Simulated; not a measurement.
CH4 (I-43m) from a database of computed structures at its r2SCAN+rVV10 geometry, run in a plane-wave code at 2 levels of theory. No spin polarisation and no zero-point or thermal motion.

The PBE0 input:
```yaml
crystal:
  lattice:
    - [-2.2526877391, 2.2526877391, 2.2526877391]
    - [2.2526877391, -2.2526877391, 2.2526877391]
    - [2.2526877391, 2.2526877391, -2.2526877391]
  atoms:
    - { symbol: H, position: [0.0, 0.0, 0.7209276364] }
    - { symbol: H, position: [0.7209276364, 0.0, 0.0] }
    - { symbol: H, position: [0.0, 0.7209276364, 0.0] }
    - { symbol: H, position: [0.2790723636, 0.2790723636, 0.2790723636] }
    - { symbol: C, position: [0.0, 0.0, 0.0] }
kpoints:
  mp_grid: { grid: [4, 4, 4] }
  band_path:
    path:
      - [0.0, 0.0, 0.0]
      - [0.5, -0.5, 0.5]
      - [0.0, 0.0, 0.5]
      - [0.25, 0.25, 0.25]
    npoints: 1
hamiltonian:
  xc: pbe0
scf:
  occupations: { method: fixed }
  n_extra_bands: 5
output:
  forces: true
  stress: true
  eigenvalues: true
  write_density: true
  write_potential: true
  elf: true
  volumetric_format: npy
```

Main results, then, where recorded, the levels near the gap in eV from the Fermi energy (columns number the bands from 0), one row a point of the path (Γ, H, N, P):
```
Crystal: 5 atoms, lattice volume = 45.726 Å³
Symmetry: 24 space group operations
Space group: I-43m (ITA 217)
```
```
Basis set: ecut = 420 eV, 935 PW (Γ)
Bands: 9, of which v1, the nominal top of the filled ones, is band 4 counted from 1 (3 counted from 0)
k-points: 8 of 64 (time reversal used)
hybrid outer 1: dexx = +1.552e-3 eV, tail = 5.58e-6 eV
hybrid outer 2: dexx = +6.367e-8 eV, tail = 3.52e-9 eV, Δε = 5.84e-4 eV, ΔF = 3.40e-4 eV/Å
Free energy (F): -315.977527 eV
Fermi energy:    -6.869058 eV
--- Forces (eV/Å), atoms counted from 1 ---
  atom   1  H       0.02474      0.02474    -0.02474
  atom   2  H     -0.02474      0.02474      0.02474
  atom   3  H       0.02474    -0.02474      0.02474
  atom   4  H     -0.02474    -0.02474    -0.02474
  atom   5  C       0.00000      0.00000      0.00000
--- Stress (GPa, compression-positive) ---
        0.681944       0.000000       0.000000
        0.000000       0.681944       0.000000
        0.000000       0.000000       0.681944
  P = ⅓ Tr σ = 0.6819 GPa (6.819 kbar)
```
```tsv
band_0	band_1	band_2	band_3	band_4	band_5	band_6
-9.676	0.000	0.000	0.000	10.234	15.163	15.163
-8.780	-1.116	-1.116	-1.116	12.965	12.965	17.625
-9.142	-1.569	-0.519	-0.037	12.030	13.571	14.500
-9.089	-0.838	-0.838	-0.838	13.592	13.592	13.592
```

PBE0 gives a direct gap of 10.23 eV at Γ.

Problem. In the first input these blocks are replaced (the band path and keys that only write files left aside):
```yaml
hamiltonian:
  xc: r2scan0
```
What comes out?

Solution.
```
Basis set: ecut = 500 eV, 1157 PW (Γ)
Bands: 9, of which v1, the nominal top of the filled ones, is band 4 counted from 1 (3 counted from 0)
k-points: 8 of 64 (time reversal used)
hybrid outer 1: dexx = +6.523e-4 eV, tail = 1.19e-6 eV
hybrid outer 2: dexx = +1.334e-8 eV, tail = 6.55e-10 eV, Δε = 4.37e-4 eV, ΔF = 5.94e-4 eV/Å
Free energy (F): -316.649461 eV
Fermi energy:    -7.145786 eV
--- Forces (eV/Å), atoms counted from 1 ---
  atom   1  H       0.10838      0.10838    -0.10838
  atom   2  H     -0.10838      0.10838      0.10838
  atom   3  H       0.10838    -0.10838      0.10838
  atom   4  H     -0.10838    -0.10838    -0.10838
  atom   5  C       0.00000      0.00000      0.00000
--- Stress (GPa, compression-positive) ---
       -0.574869       0.000000       0.000000
        0.000000      -0.574869       0.000000
        0.000000       0.000000      -0.574869
  P = ⅓ Tr σ = -0.5749 GPa (-5.749 kbar)
```
```tsv
band_0	band_1	band_2	band_3	band_4	band_5	band_6
-10.034	0.000	0.000	0.000	10.514	15.636	15.636
-9.135	-1.136	-1.136	-1.136	13.265	13.265	18.146
-9.499	-1.599	-0.529	-0.039	12.362	13.979	14.915
-9.445	-0.854	-0.854	-0.854	13.988	13.988	13.988
```
With r2SCAN0 the gap is 10.51 eV and direct, at Γ. With the atoms held, the mean pressure is -0.6 GPa (compression positive). The stress of a hybrid is loosely converged here.

Totals of different functionals can't be compared.

The meshes of the hybrids are coarse, so their gaps aren't converged to the digits shown.

Time and hardware: 5 timed runs behind this (inputs of 5 atoms) took 0.71 to 7.3 s of wall time each (median 3.5 s), on 4 threads of Arm Neoverse V2. Among them: PBE band structure, 0.71 s; PBE0 single point, 3.5 s; r2SCAN0 single point, 4.7 s; r2SCAN+rVV10 relaxation, 7.3 s. Launch command: `dft run input.yaml --threads 4 --pin off --max-ram 5529MiB --backend cpu --events-out ev --progress --plain --runs-dir out`. Each time covers all that its run computed. The hosts were shared, so the times are rough. The program was a development build.
